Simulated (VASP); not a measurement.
# SiTe2 (P-3m1) in VASP: a series of runs, part 2 of 2

VASP 6.6.1. The steps go on from the part before.

## (3) Single point, PBEsol, spin-orbit coupling, no magnetisation

The input, INCAR:

```
PREC = Accurate
ENCUT = 350
EDIFF = 1E-4
ISMEAR = 0
SIGMA = 0.02
LREAL = F
LASPH = T
NELM = 100
ALGO = Normal
ISIF = 2
LWAVE = F
LCHARG = F
MAGMOM = 0 0 0 0 0 0 0 0 0
LORBIT = 11
LSORBIT = T
GGA_COMPAT = F
GGA = PS
NBANDS = 32
```

The input, KPOINTS:

```
regular mesh
0
Gamma
  7 7 4
```

The input, POSCAR:

```
SiTe2
1.0
    3.8004703723      0.0000000000      0.0000000000
   -1.9002351861      3.2913038887      0.0000000000
    0.0000000000      0.0000000000      7.0790864000
Te Si
2 1
Direct
    0.6666666667      0.3333333333      0.2265916000
    0.3333333333      0.6666666667      0.7734084000
    0.0000000000      0.0000000000      0.0000000000
```

Potentials or basis: VASP PAW PBE potentials, release 64 (Te, Si).

Started as:

```console
> cat potpaw_PBE.64/Te/POTCAR potpaw_PBE.64/Si/POTCAR > POTCAR
> mpirun -np 1 vasp_ncl > vasp.out
```

OUTCAR:

```text
PREC = Accurate
   ENCUT = 350
   EDIFF = 1E-4
   ISMEAR = 0
   LREAL = F
   LASPH = T
   NELM = 100
   ISIF = 2
   LORBIT = 11
   LSORBIT = T
   GGA = PS

 Found     28 irreducible k-points:

 Following reciprocal coordinates:
            Coordinates               Weight
  0.000000  0.000000  0.000000      1.000000
  0.142857  0.000000  0.000000      6.000000
  0.285714 -0.000000  0.000000      6.000000
  0.428571 -0.000000  0.000000      6.000000
  0.142857  0.142857  0.000000      6.000000
  0.285714  0.142857  0.000000     12.000000
   k-points           NKPTS =     28   k-points in BZ     NKDIM =     28   number of bands    NBANDS=     32
   number of dos      NEDOS =    301   number of ions     NIONS =      3
   total plane-waves  NPLWV =  27648
   dimension x,y,z NGX =    24 NGY =   24 NGZ =   48
   dimension x,y,z NGXF=    48 NGYF=   48 NGZF=   96
   ions per type =               2   1
   NGX,Y,Z   is equivalent  to a cutoff of  10.50, 10.50, 11.27 a.u.
   NGXF,Y,Z  is equivalent  to a cutoff of  21.00, 21.00, 22.54 a.u.
 SYSTEM =  unknown system
   PREC   = accura    normal or accurate (medium, high low for compatibility)
   ISTART =      0    job   : 0-new  1-cont  2-samecut
   ICHARG =      2    charge: 1-file 2-atom 10-const
   ISPIN  =      1    spin polarized calculation?
   LNONCOLLINEAR =      T non collinear calculations
[... 300 lines left out ...]
 l=   3
     0.0000000     0.0000000     0.0000000     0.0000000     0.0000000     0.0000000     0.0000000
     0.0000000     0.0000000     0.0000000     0.0000000     0.0000000     0.0000000     0.0000000
     0.0000000     0.0000000     0.0000000     0.0000000     0.0000000     0.0000000     0.0000000
     0.0000000     0.0000000     0.0000000     0.0000000     0.0000000     0.0000000     0.0000000
[... 29 lines left out ...]
 l=   2
     0.0000000     0.0000000     0.0000000     0.0000000     0.0000000
     0.0000000     0.0000000     0.0000000     0.0000000     0.0000000
     0.0000000     0.0000000     0.0000000     0.0000000     0.0000000
     0.0000000     0.0000000     0.0000000     0.0000000     0.0000000
     0.0000000     0.0000000     0.0000000     0.0000000     0.0000000
 l=   3
     0.0000000     0.0000000     0.0000000     0.0000000     0.0000000     0.0000000     0.0000000
     0.0000000     0.0000000     0.0000000     0.0000000     0.0000000     0.0000000     0.0000000
     0.0000000     0.0000000     0.0000000     0.0000000     0.0000000     0.0000000     0.0000000
     0.0000000     0.0000000     0.0000000     0.0000000     0.0000000     0.0000000     0.0000000
     0.0000000     0.0000000     0.0000000     0.0000000     0.0000000     0.0000000     0.0000000
     0.0000000     0.0000000     0.0000000     0.0000000     0.0000000     0.0000000     0.0000000
     0.0000000     0.0000000     0.0000000     0.0000000     0.0000000     0.0000000     0.0000000

 total charge

# of ion       s       p       d       tot
------------------------------------------
    1        1.398   1.926   0.041   3.366
    2        1.398   1.926   0.041   3.366
    3        0.772   0.724   0.000   1.497
--------------------------------------------------
tot          3.569   4.577   0.083   8.228

 magnetization (x)

# of ion       s       p       d       tot
------------------------------------------
    1       -0.000   0.000   0.000   0.000
    2       -0.000   0.000   0.000   0.000
    3        0.000   0.000   0.000   0.000
--------------------------------------------------
tot         -0.000   0.000   0.000   0.000

 magnetization (y)

# of ion       s       p       d       tot
------------------------------------------
    1        0.000   0.000   0.000   0.000
    2       -0.000   0.000   0.000  -0.000
    3        0.000   0.000   0.000   0.000
--------------------------------------------------
tot          0.000   0.000   0.000   0.000

 magnetization (z)

# of ion       s       p       d       tot
------------------------------------------
    1        0.000   0.000   0.000   0.000
    2        0.000   0.000   0.000   0.000
    3        0.000   0.000   0.000   0.000
--------------------------------------------------
tot          0.000   0.000   0.000   0.000
```

OSZICAR:

```text
N       E                     dE             d eps       ncg     rms          rms(c)
DAV:   1     0.466504711842E+02    0.46650E+02   -0.44404E+03  1792   0.581E+02
DAV:   2    -0.931213174325E+01   -0.55963E+02   -0.52651E+02  2288   0.118E+02
DAV:   3    -0.129819842280E+02   -0.36699E+01   -0.36261E+01  2328   0.300E+01
DAV:   4    -0.130621122411E+02   -0.80128E-01   -0.80095E-01  2360   0.515E+00
DAV:   5    -0.130630987801E+02   -0.98654E-03   -0.98652E-03  2304   0.598E-01    0.975E+00
DAV:   6    -0.129926885068E+02    0.70410E-01   -0.32898E-02  2096   0.139E+00    0.550E+00
DAV:   7    -0.129728540088E+02    0.19834E-01   -0.23299E-02  2232   0.865E-01    0.298E+00
DAV:   8    -0.129704407086E+02    0.24133E-02   -0.57364E-03  2192   0.411E-01    0.436E-01
DAV:   9    -0.129703118685E+02    0.12884E-03   -0.47234E-04  2072   0.151E-01    0.173E-01
DAV:  10    -0.129703150198E+02   -0.31513E-05   -0.17138E-04  2112   0.711E-02
   1 F= -.12970315E+02 E0= -.12970007E+02  d E =-.616254E-03  mag=     0.0000     0.0000     0.0000
```

The run converged, but some of its settings lie outside the range that counts as converged, so its numbers aren't taken as properties of the crystal.

What came out:

| Quantity | Value |
| --- | --- |
| Free energy | -12.9703 eV |
| Pressure | -1.2 GPa |
| Largest force | 0.108 eV/Å |
| Valence electrons inside the program's atomic spheres | Te 3.37; Si 1.50 |

Caveat: the PAW data sets were made with another functional, which shifts forces and pressure a little; this functional lacks dispersion, which binds the layers, so the pressure and a relaxed spacing across them are unreliable.

## (4) Single point, PBEsol, spin-orbit coupling, no magnetisation

INCAR: that of step 3 with these lines changed.

```diff
@@ -2,3 +2,3 @@
 ENCUT = 350
-EDIFF = 1E-4
+EDIFF = 1E-7
 ISMEAR = 0
@@ -6,3 +6,3 @@
 LREAL = F
-LASPH = T
+LASPH = F
 NELM = 100
```

KPOINTS is that of step 3.

POSCAR is that of step 3.

Potentials or basis: VASP PAW PBE potentials, release 64 (Te, Si).

Started as:

```console
> cat potpaw_PBE.64/Te/POTCAR potpaw_PBE.64/Si/POTCAR > POTCAR
> mpirun -np 1 vasp_ncl > vasp.out
```

OUTCAR:

```text
PREC = Accurate
   ENCUT = 350
   EDIFF = 1E-7
   ISMEAR = 0
   LREAL = F
   LASPH = F
   NELM = 100
   ISIF = 2
   LORBIT = 11
   LSORBIT = T
   GGA = PS

 Found     28 irreducible k-points:

 Following reciprocal coordinates:
            Coordinates               Weight
  0.000000  0.000000  0.000000      1.000000
  0.142857  0.000000  0.000000      6.000000
  0.285714 -0.000000  0.000000      6.000000
  0.428571 -0.000000  0.000000      6.000000
  0.142857  0.142857  0.000000      6.000000
  0.285714  0.142857  0.000000     12.000000
   k-points           NKPTS =     28   k-points in BZ     NKDIM =     28   number of bands    NBANDS=     32
   number of dos      NEDOS =    301   number of ions     NIONS =      3
   total plane-waves  NPLWV =  27648
[... 356 lines left out ...]
     0.0000000     0.0000000     0.0000000     0.0000000     0.0000000     0.0000000     0.0000000
     0.0000000     0.0000000     0.0000000     0.0000000     0.0000000     0.0000000     0.0000000
     0.0000000     0.0000000     0.0000000     0.0000000     0.0000000     0.0000000     0.0000000
     0.0000000     0.0000000     0.0000000     0.0000000     0.0000000     0.0000000     0.0000000
     0.0000000     0.0000000     0.0000000     0.0000000     0.0000000     0.0000000     0.0000000

 total charge

# of ion       s       p       d       tot
------------------------------------------
    1        1.398   1.926   0.041   3.366
    2        1.398   1.926   0.041   3.366
    3        0.772   0.725   0.000   1.497
--------------------------------------------------
tot          3.569   4.577   0.083   8.228

 magnetization (x)

# of ion       s       p       d       tot
------------------------------------------
    1        0.000   0.000   0.000   0.000
    2        0.000   0.000  -0.000   0.000
    3        0.000   0.000   0.000   0.000
--------------------------------------------------
tot          0.000   0.000  -0.000   0.000

 magnetization (y)

# of ion       s       p       d       tot
------------------------------------------
    1        0.000   0.000   0.000   0.000
    2        0.000   0.000   0.000   0.000
    3       -0.000  -0.000   0.000  -0.000
--------------------------------------------------
tot          0.000   0.000   0.000   0.000

 magnetization (z)

# of ion       s       p       d       tot
------------------------------------------
    1        0.000   0.000   0.000   0.000
    2        0.000   0.000   0.000   0.000
    3        0.000   0.000   0.000   0.000
--------------------------------------------------
tot          0.000   0.000   0.000   0.000
```

Hardware: 1 thread of Intel Xeon Platinum 8559C (Emerald Rapids), shared host.

The run converged, but some of its settings lie outside the range that counts as converged, so its numbers aren't taken as properties of the crystal.

Results:

* Free energy: -12.9684 eV
* Pressure: -1.2 GPa
* Largest force: 0.112 eV/Å
* Valence electrons inside the program's atomic spheres: Te 3.37; Si 1.50

Caveat: the PAW data sets were made with another functional, which shifts forces and pressure a little; this functional lacks dispersion, which binds the layers, so the pressure and a relaxed spacing across them are unreliable.

## (5) Single point, PBEsol, spin-orbit coupling, no magnetisation

INCAR: that of step 4 with these lines changed.

```diff
@@ -1,3 +1,3 @@
 PREC = Accurate
-ENCUT = 350
+ENCUT = 600
 EDIFF = 1E-7
@@ -6,3 +6,3 @@
 LREAL = F
-LASPH = F
+LASPH = T
 NELM = 100
```

The input, KPOINTS:

```
regular mesh
0
Gamma
  6 6 3
```

POSCAR is that of step 4.

Started as:

```console
> cat potpaw_PBE.64/Te/POTCAR potpaw_PBE.64/Si/POTCAR > POTCAR
> mpirun -np 1 vasp_ncl > vasp.out
```

The run converged, but some of its settings lie outside the range that counts as converged, so its numbers aren't taken as properties of the crystal.

What came out:

| Item | Value |
| --- | --- |
| Free energy | -12.9513 eV |
| Pressure | -1.2 GPa |
| Largest force | 0.159 eV/Å |
| Valence electrons inside the program's atomic spheres | Te 3.36; Si 1.50 |

Caveat: the PAW data sets were made with another functional, which shifts forces and pressure a little; this functional lacks dispersion, which binds the layers, so the pressure and a relaxed spacing across them are unreliable.

## (6) Single point, PBEsol, spin-orbit coupling, no magnetisation

INCAR: that of step 5 with these lines changed.

```diff
@@ -1,3 +1,3 @@
 PREC = Accurate
-ENCUT = 600
+ENCUT = 500
 EDIFF = 1E-7
```

The input, KPOINTS:

```
regular mesh
0
Gamma
  8 8 4
```

POSCAR is that of step 5.

Potentials or basis: VASP PAW PBE potentials, release 64 (Te, Si).

Started as:

```console
> cat potpaw_PBE.64/Te/POTCAR potpaw_PBE.64/Si/POTCAR > POTCAR
> mpirun -np 1 vasp_ncl > vasp.out
```

The run converged, but some of its settings lie outside the range that counts as converged, so its numbers aren't taken as properties of the crystal.

What came out:

| Quantity | Value |
| --- | --- |
| Free energy | -12.9584 eV |
| Pressure | -1.2 GPa |
| Largest force | 0.159 eV/Å |
| Valence electrons inside the program's atomic spheres | Te 3.36; Si 1.50 |

Caveat: the PAW data sets were made with another functional, which shifts forces and pressure a little; this functional lacks dispersion, which binds the layers, so the pressure and a relaxed spacing across them are unreliable.
